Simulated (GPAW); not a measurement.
# KBr (I4/mmm) in GPAW: notebook

The runs below take KBr through relaxation of the atoms, with PBE.

Program: GPAW 26.7.0. These are calculated values, not measurements. Logs are shortened: lines on timing, memory, paths and dates and some standing lists are left out, and cuts for length are marked. The log counts tension as positive stress, the text compression.

## Step 1: The cell of the first run

It takes space group I4/mmm (No. 139, tetragonal). Conventional cell: a = 4.667 Å, b = 4.667 Å, c = 6.666 Å, α = 90.00°, β = 90.00°, γ = 90.00°. Br (site symmetry 4/mmm) is surrounded by 6 K at 3.30 to 3.33 Å. Around K (site symmetry 4/mmm) lie 6 Br at 3.30 to 3.33 Å.

## Step 2: Relaxation of the atoms, PBE (strain = 0.01)

run.py

```python
from ase.io import read, write
from ase.optimize import BFGS
from gpaw import GPAW, PW

atoms = read('KBr.xyz')

calc = GPAW(mode=PW(600),
            xc='PBE',
            kpts={'size': (7, 7, 7), 'gamma': True},
            occupations={'name': 'fermi-dirac', 'width': 0.05},
            nbands=16,
            convergence={'density': 1e-05, 'forces': 0.0001},
            maxiter=150,
            txt='gpaw.txt')
atoms.calc = calc
opt = BFGS(atoms, trajectory='relax.traj', logfile='-')
done = opt.run(fmax=0.02, steps=60)
calc.write('gs.gpw')
write('result.traj', atoms)
print('Converged:', done)
print('Cell:', atoms.cell.cellpar().round(4))
print('Volume:', round(atoms.get_volume(), 4))
print(atoms.get_scaled_positions().round(5))
```

KBr.xyz

```xyz
2
Lattice="0.0000000000 3.3000000000 3.3000000000 3.3330000000 0.0000000000 3.3000000000 3.3330000000 3.3000000000 0.0000000000" Properties=species:S:1:pos:R:3 pbc="T T T"
Br     3.3330000000      3.3000000000      3.3000000000
K      0.0000000000      0.0000000000      0.0000000000
```

Potentials or basis: GPAW PAW data sets (gpaw-data 1.2.1), pw.

Run with:

```console
$ OMP_NUM_THREADS=1 python run.py
```

gpaw.txt:

```text
__  _  _
 | _ |_)|_||  |
 |__||  | ||/\| - 26.7.0

Input parameters:
  mode=PW(ecut=600.0),
  convergence={'density': 1e-05, 'forces': 0.0001},
  kpts=MonkhorstPack(size=(7, 7, 7), gamma=True),
  maxiter=150,
  nbands=16,
  occupations=Occupations(name='fermi-dirac', width=0.05),
  xc=XC(name='PBE')

Diagonalizing LCAO Hamiltonian
Converting LCAO to pw mode

                 Br

       K

Atoms  # Å, Bohr magnetons
|   | symbol |        x |        y |        z |    initial magnetic moments |
|---|--------|----------|----------|----------|-----------------------------|
| 0 |     Br | 3.333000 | 3.300000 | 3.300000 | ( 0.0000,  0.0000,  0.0000) |
| 1 |      K | 0.000000 | 0.000000 | 0.000000 | ( 0.0000,  0.0000,  0.0000) |

Unit cell  # Å
| periodic |        x |        y |        z |  lengths |    angles |
|----------|----------|----------|----------|----------|-----------|
|      yes | 0.000000 | 3.300000 | 3.300000 | 4.666905 | 59.670307 |
|      yes | 3.333000 | 0.000000 | 3.300000 | 4.690297 | 60.164846 |
|      yes | 3.333000 | 3.300000 | 0.000000 | 4.690297 | 60.164846 |

Number of symmetries: 16
Symmetry operations  # r_c * U_cc + t_c -> r_c
|    | kind |            matrix            |
|----|------|------------------------------|
|  0 |  σ   |  1, 0, 0,  1, 0,-1,  1,-1, 0 |
|  1 |  C2  |  1, 0, 0,  1,-1, 0,  1, 0,-1 |
|  2 |  E   |  1, 0, 0,  0, 1, 0,  0, 0, 1 |
|  3 |  σ   |  1, 0, 0,  0, 0, 1,  0, 1, 0 |
|  4 |  C2  |  0, 1,-1,  1, 0,-1,  0, 0,-1 |
|  5 |  σ   |  0, 1,-1,  0, 1, 0, -1, 1, 0 |
|  6 |  S4  |  0, 1,-1,  0, 0,-1,  1, 0,-1 |
|  7 |  C4  |  0, 1,-1, -1, 1, 0,  0, 1, 0 |
|  8 |  S4  |  0,-1, 1,  1,-1, 0,  0,-1, 0 |
|  9 |  C4  |  0,-1, 1,  0, 0, 1, -1, 0, 1 |
| 10 |  C2  |  0,-1, 1,  0,-1, 0,  1,-1, 0 |
| 11 |  σ   |  0,-1, 1, -1, 0, 1,  0, 0, 1 |
| 12 |  C2  | -1, 0, 0,  0, 0,-1,  0,-1, 0 |
| 13 |  i   | -1, 0, 0,  0,-1, 0,  0, 0,-1 |
| 14 |  σ   | -1, 0, 0, -1, 1, 0, -1, 0, 1 |
| 15 |  C2  | -1, 0, 0, -1, 0, 1, -1, 1, 0 |

BZ-sampling:
  Number of BZ points: 343
  Number of IBZ points: 40

  Monkhorst-Pack size: [7, 7, 7]
  Monkhorst-Pack shift: [0, 0, 0]

K-points  # in reciprocal-cell coordinates
|     |                                coordinates |     weight |
|-----|--------------------------------------------|------------|
|   0 | (  0.00000000,   0.00000000,   0.00000000) | 0.00291545 |
|   1 | (  0.00000000,   0.14285714,   0.14285714) | 0.00583090 |
|   2 | (  0.00000000,   0.28571429,   0.28571429) | 0.00583090 |
|   3 | (  0.00000000,   0.42857143,   0.42857143) | 0.00583090 |
|   4 | (  0.14285714,  -0.42857143,  -0.42857143) | 0.01166181 |
|   5 | (  0.14285714,   0.14285714,   0.00000000) | 0.01166181 |
|   6 | (  0.14285714,   0.14285714,   0.14285714) | 0.02332362 |
|   7 | (  0.14285714,   0.28571429,   0.14285714) | 0.02332362 |
|   8 | (  0.14285714,   0.28571429,   0.28571429) | 0.02332362 |
|   9 | (  0.14285714,   0.42857143,  -0.42857143) | 0.02332362 |
| ... |                                            |            |
|  39 | (  0.42857143,   0.42857143,   0.42857143) | 0.02332362 |

Plane wave coefficients: 2447
Cutoff: 600.0 eV

Spin-components: 1 (collinear spins)
Bands:           16
Projectors:      10
Spin-degeneracy: 2
Datatype:        complex128

Parallelization:
  kpt:    1
  domain: 1
  band:   1

Density:
  Valence electrons: 16.0
  Components: 1
  Grid points: [27 27 27]
  Charge: 0.0  # |e|

Potential:
  Grid points: [27 27 27]

species:
  Br:
    name:    Bromine
    Z:       35.0
    valence: 7
    core:    28
    charge:  0.0  # [|e|]
    compensation charges:
      type: gauss
      rc: 0.35  # [Å]
      lmax: 2
    cutoffs:
      filter: 1.98  # [Å]
      core: 2.38  # [Å]
    projectors
    | kind |    occ | energy [eV] | rcut [Å] |
    |------|--------|-------------|----------|
    |   4s |  2.000 |     -20.121 |    1.111 |
    |   4p |  5.000 |      -7.861 |    1.111 |
    |    s |        |       7.091 |    1.111 |
    |    p |        |      19.351 |    1.111 |
    |    d |        |       0.000 |    1.111 |

    Using partial waves for Br as LCAO basis

  K:
    name:    Potassium
    Z:       19.0
    valence: 9
    core:    10
    charge:  0.0  # [|e|]
    compensation charges:
      type: gauss
      rc: 0.35  # [Å]
      lmax: 2
    cutoffs:
      filter: 1.91  # [Å]
      core: 1.27  # [Å]
    projectors
    | kind |    occ | energy [eV] | rcut [Å] |
    |------|--------|-------------|----------|
    |   3s |  2.000 |     -35.338 |    1.122 |
    |   4s |  1.000 |      -2.319 |    1.122 |
    |   3p |  6.000 |     -18.813 |    1.106 |
    |    p |        |       8.398 |    1.106 |
    |    d |        |       0.000 |    0.937 |

    Using partial waves for K as LCAO basis

Reference energy: -87284.500948  # eV

eigensolver:
  PPCG
  Converge bands: occupied
  niter=2

density mixing:
  MSR1-Mixer
  Pratt-step length: 0.05
  Maximum mixing coefficient: 0.75
  Old densities: 10
  SVD Regularization: 0.005
  Good broyden scale: 1.0
  Trust region scale: 1.0
  Backstep threshold: 4.0
  History deletion threshold: 6.0
  Fourier metric: weight=20.0, sigma=0.015

occupation numbers:
  Fermi-Dirac:
    width: 0.0500  # eV

poisson solver:
  ecut: 4800.0  # eV

xc functional:
  name: PBE with 2 nearest neighbor stencil

convergence criteria:
- Maximum integral of absolute [dens]ity change: 1e-05 electrons / valence electron
- Maximum change in the atomic [forces] across last 2 cycles: 0.0001 eV/Ang OR
Maximum error relative to the maximum force is below inf
- Maximum [total energy] change in last 3 cyles: 0.0005 eV / valence electron
- Maximum integral of absolute [eigenst]ate change: 4e-08 eV^2 / valence electron
maximum number of iterations: 150

SCF iterations
|iter     | |      energy | eigst |  dens |force |
|---------|-|-------------|-------|-------|------|
|iter:   1| |   -6.511366 | -0.28 |       |      |
|iter:   2| |   -6.487367 | -2.39 | -1.31 |      |
|iter:   3| |   -6.377110 | -2.06 | -1.35 |      |
|iter:   4| |   -6.379423 | -3.31 | -1.71 |      |
|iter:   5| |   -6.381437c| -4.16 | -2.07 |      |
|iter:   6| |   -6.381583c| -5.40 | -2.80 |      |
|iter:   7| |   -6.381593c| -6.69 | -3.53 |      |
|iter:   8| |   -6.381595c| -7.29 | -3.99 |      |
|iter:   9| |   -6.381595c| -8.15c| -5.12c|      |
|iter:  10| |   -6.381595c| -8.39c| -5.51c|-23.43c|

Converged in 10 steps
Energy contributions relative to reference atoms: (reference = -87284.500948)

Energy contributions:
  Kinetic:           4.778881
  Coulomb:          -4.080216
  Zero:             -0.659796
  External:          0.000000
  Xc:               -6.420464
  Entropy:          -0.000000
  Spinorbit:         0.000000
  ----------------------------
  Free energy:      -6.381595
  Extrapolated:     -6.381595

dipole moment: (-24.290924, -24.050420, -24.050420)  # |e|*Ang

Fermi level: 1.543
Eigenvalues  # (at kpt = [0.000, 0.000, 0.000])
| band index |      eig [eV] | occ [0-2] |
|------------|---------------|-----------|
|          0 |       -28.024 |     2.000 |
|          1 |       -12.520 |     2.000 |
|          2 |       -11.534 |     2.000 |
|          3 |       -11.534 |     2.000 |
|          4 |       -11.534 |     2.000 |
|          5 |        -0.255 |     2.000 |
[... 8 lines left out ...]
|         14 |        11.336 |     0.000 |
|         15 |        15.063 |     0.000 |

Gap: 4.414 eV
Transition (v -> c):
  (s=0, k=0, n=7, [0.00, 0.00, 0.00]) -> (s=0, k=0, n=8, [0.00, 0.00, 0.00])
No difference between direct/indirect transitions

Forces  # eV/Ang
|       x |        y |        z |
|---------|----------|----------|
| 0.00000 |  0.00000 | -0.00000 |  # Br   0
| 0.00000 | -0.00000 | -0.00000 |  # K    1

# Writing to gs.gpw (mode='')
```

It took 25 s on 1 thread of Intel Xeon Platinum 8488C (Sapphire Rapids), shared host; peak memory 0.19 GiB.

Results:

* Free energy: -6.3816 eV
* Band gap on the k mesh: 4.41 eV, direct

Final structure:
```
Br K
1.0
     0.00000    3.30000    3.30000
     3.33300    0.00000    3.30000
     3.33300    3.30000    0.00000
Br K
1 1
Cartesian
  3.3330 3.3000 3.3000
  0.0000 0.0000 0.0000
```

Caveat: the density grid can change from cell to cell, which puts small steps into energies and stress; the relaxation stopped at its first step, so nothing moved; the real-space grid changes only in steps as the cell moves; an odd mesh through Γ misses points on the zone boundary, where band edges often lie.

## Step 3: Relaxation of the atoms, PBE (strain = -0.02)

run.py, as its differences from that of step 2:

```diff
@@ -4,3 +4,3 @@
 
-atoms = read('KBr.xyz')
+atoms = read('POSCAR')
```

POSCAR

```
KBr
1.0
    0.0000000000      3.3000000000      3.3000000000
    3.2340000000      0.0000000000      3.3000000000
    3.2340000000      3.3000000000      0.0000000000
Br K
1 1
Direct
    0.5000000000      0.5000000000      0.5000000000
    0.0000000000      0.0000000000      0.0000000000
```

Potentials or basis: GPAW PAW data sets (gpaw-data 1.2.1), pw.

Run with:

```console
$ OMP_NUM_THREADS=1 python run.py
```

gpaw.txt:

```text
__  _  _
 | _ |_)|_||  |
 |__||  | ||/\| - 26.7.0

Input parameters:
  mode=PW(ecut=600.0),
  convergence={'density': 1e-05, 'forces': 0.0001},
  kpts=MonkhorstPack(size=(7, 7, 7), gamma=True),
  maxiter=150,
  nbands=16,
  occupations=Occupations(name='fermi-dirac', width=0.05),
  xc=XC(name='PBE')

Diagonalizing LCAO Hamiltonian
Converting LCAO to pw mode

                 Br

       K

Atoms  # Å, Bohr magnetons
|   | symbol |        x |        y |        z |    initial magnetic moments |
|---|--------|----------|----------|----------|-----------------------------|
| 0 |     Br | 3.234000 | 3.300000 | 3.300000 | ( 0.0000,  0.0000,  0.0000) |
| 1 |      K | 0.000000 | 0.000000 | 0.000000 | ( 0.0000,  0.0000,  0.0000) |

Unit cell  # Å
| periodic |        x |        y |        z |  lengths |    angles |
|----------|----------|----------|----------|----------|-----------|
|      yes | 0.000000 | 3.300000 | 3.300000 | 4.666905 | 60.665990 |
|      yes | 3.234000 | 0.000000 | 3.300000 | 4.620471 | 59.667005 |
|      yes | 3.234000 | 3.300000 | 0.000000 | 4.620471 | 59.667005 |

Number of symmetries: 16
Symmetry operations  # r_c * U_cc + t_c -> r_c
|    | kind |            matrix            |
|----|------|------------------------------|
|  0 |  σ   |  1, 0, 0,  1, 0,-1,  1,-1, 0 |
|  1 |  C2  |  1, 0, 0,  1,-1, 0,  1, 0,-1 |
|  2 |  E   |  1, 0, 0,  0, 1, 0,  0, 0, 1 |
|  3 |  σ   |  1, 0, 0,  0, 0, 1,  0, 1, 0 |
|  4 |  C2  |  0, 1,-1,  1, 0,-1,  0, 0,-1 |
|  5 |  σ   |  0, 1,-1,  0, 1, 0, -1, 1, 0 |
|  6 |  S4  |  0, 1,-1,  0, 0,-1,  1, 0,-1 |
|  7 |  C4  |  0, 1,-1, -1, 1, 0,  0, 1, 0 |
|  8 |  S4  |  0,-1, 1,  1,-1, 0,  0,-1, 0 |
|  9 |  C4  |  0,-1, 1,  0, 0, 1, -1, 0, 1 |
| 10 |  C2  |  0,-1, 1,  0,-1, 0,  1,-1, 0 |
| 11 |  σ   |  0,-1, 1, -1, 0, 1,  0, 0, 1 |
| 12 |  C2  | -1, 0, 0,  0, 0,-1,  0,-1, 0 |
| 13 |  i   | -1, 0, 0,  0,-1, 0,  0, 0,-1 |
| 14 |  σ   | -1, 0, 0, -1, 1, 0, -1, 0, 1 |
| 15 |  C2  | -1, 0, 0, -1, 0, 1, -1, 1, 0 |

BZ-sampling:
  Number of BZ points: 343
  Number of IBZ points: 40

  Monkhorst-Pack size: [7, 7, 7]
  Monkhorst-Pack shift: [0, 0, 0]

K-points  # in reciprocal-cell coordinates
|     |                                coordinates |     weight |
|-----|--------------------------------------------|------------|
|   0 | (  0.00000000,   0.00000000,   0.00000000) | 0.00291545 |
|   1 | (  0.00000000,   0.14285714,   0.14285714) | 0.00583090 |
|   2 | (  0.00000000,   0.28571429,   0.28571429) | 0.00583090 |
[... 55 lines left out ...]

    Using partial waves for Br as LCAO basis

  K:
    name:    Potassium
    Z:       19.0
    valence: 9
    core:    10
    charge:  0.0  # [|e|]
    compensation charges:
      type: gauss
      rc: 0.35  # [Å]
      lmax: 2
    cutoffs:
      filter: 1.91  # [Å]
      core: 1.27  # [Å]
    projectors
    | kind |    occ | energy [eV] | rcut [Å] |
    |------|--------|-------------|----------|
    |   3s |  2.000 |     -35.338 |    1.122 |
    |   4s |  1.000 |      -2.319 |    1.122 |
    |   3p |  6.000 |     -18.813 |    1.106 |
    |    p |        |       8.398 |    1.106 |
    |    d |        |       0.000 |    0.937 |

    Using partial waves for K as LCAO basis

Reference energy: -87284.500948  # eV

eigensolver:
  PPCG
  Converge bands: occupied
  niter=2

density mixing:
  MSR1-Mixer
  Pratt-step length: 0.05
  Maximum mixing coefficient: 0.75
  Old densities: 10
  SVD Regularization: 0.005
  Good broyden scale: 1.0
  Trust region scale: 1.0
  Backstep threshold: 4.0
  History deletion threshold: 6.0
  Fourier metric: weight=20.0, sigma=0.015

occupation numbers:
  Fermi-Dirac:
    width: 0.0500  # eV

poisson solver:
  ecut: 4800.0  # eV

xc functional:
  name: PBE with 2 nearest neighbor stencil

convergence criteria:
- Maximum integral of absolute [dens]ity change: 1e-05 electrons / valence electron
- Maximum change in the atomic [forces] across last 2 cycles: 0.0001 eV/Ang OR
Maximum error relative to the maximum force is below inf
- Maximum [total energy] change in last 3 cyles: 0.0005 eV / valence electron
- Maximum integral of absolute [eigenst]ate change: 4e-08 eV^2 / valence electron
maximum number of iterations: 150

SCF iterations
|iter     | |      energy | eigst |  dens |force |
|---------|-|-------------|-------|-------|------|
|iter:   1| |   -6.491313 | -0.27 |       |      |
|iter:   2| |   -6.468985 | -2.38 | -1.32 |      |
|iter:   3| |   -6.364777 | -2.08 | -1.35 |      |
|iter:   4| |   -6.367094 | -3.34 | -1.72 |      |
|iter:   5| |   -6.369121c| -4.17 | -2.08 |      |
|iter:   6| |   -6.369262c| -5.42 | -2.81 |      |
|iter:   7| |   -6.369271c| -6.73 | -3.54 |      |
|iter:   8| |   -6.369273c| -7.31 | -3.99 |      |
|iter:   9| |   -6.369273c| -8.18c| -5.14c|      |
|iter:  10| |   -6.369273c| -8.45c| -5.53c|-23.53c|

Converged in 10 steps
Energy contributions relative to reference atoms: (reference = -87284.500948)

Energy contributions:
  Kinetic:           5.630838
  Coulomb:          -4.742692
  Zero:             -0.663344
  External:          0.000000
  Xc:               -6.594075
  Entropy:          -0.000000
  Spinorbit:         0.000000
  ----------------------------
  Free energy:      -6.369273
  Extrapolated:     -6.369273

dipole moment: (-23.568223, -24.049207, -24.049207)  # |e|*Ang

Fermi level: 1.759
Eigenvalues  # (at kpt = [0.000, 0.000, 0.000])
| band index |      eig [eV] | occ [0-2] |
|------------|---------------|-----------|
|          0 |       -27.792 |     2.000 |
|          1 |       -12.390 |     2.000 |
|          2 |       -11.306 |     2.000 |
|          3 |       -11.305 |     2.000 |
|          4 |       -11.305 |     2.000 |
|          5 |        -0.089 |     2.000 |
[... 8 lines left out ...]
|         14 |        11.583 |     0.000 |
|         15 |        15.633 |     0.000 |

Gap: 4.488 eV
Transition (v -> c):
  (s=0, k=0, n=7, [0.00, 0.00, 0.00]) -> (s=0, k=0, n=8, [0.00, 0.00, 0.00])
No difference between direct/indirect transitions

Forces  # eV/Ang
|       x |        y |        z |
|---------|----------|----------|
| 0.00000 |  0.00000 | -0.00000 |  # Br   0
| 0.00000 | -0.00000 | -0.00000 |  # K    1

# Writing to gs.gpw (mode='')
```

Wall time 22 s (1 thread of Arm Neoverse V2, shared host); peak memory 0.19 GiB.

Results:

| Property | Result |
| --- | --- |
| Free energy | -6.3693 eV |
| Band gap on the k mesh | 4.49 eV, direct |

Final structure:
```xyz
2
Lattice="0.0000 3.3000 3.3000 3.2340 0.0000 3.3000 3.2340 3.3000 0.0000" Properties=species:S:1:pos:R:3 pbc="T T T"
Br    3.2340    3.3000    3.3000
K     0.0000    0.0000    0.0000
```

Levels at points of the mesh, in eV from the valence-band top:
| k point | band 4 | band 5 | band 6 | band 7 | band 8 | band 9 | band 10 | band 11 | band 12 |
| --- | --- | --- | --- | --- | --- | --- | --- | --- | --- |
| (0.00, 0.00, 0.00) | -11.23 | -11.23 | -0.01 | -0.01 | 0.00 | 4.49 | 7.56 | 7.56 | 7.68 |

Caveat: the density grid can change from cell to cell, which puts small steps into energies and stress; the relaxation stopped at its first step, so nothing moved; the real-space grid changes only in steps as the cell moves.
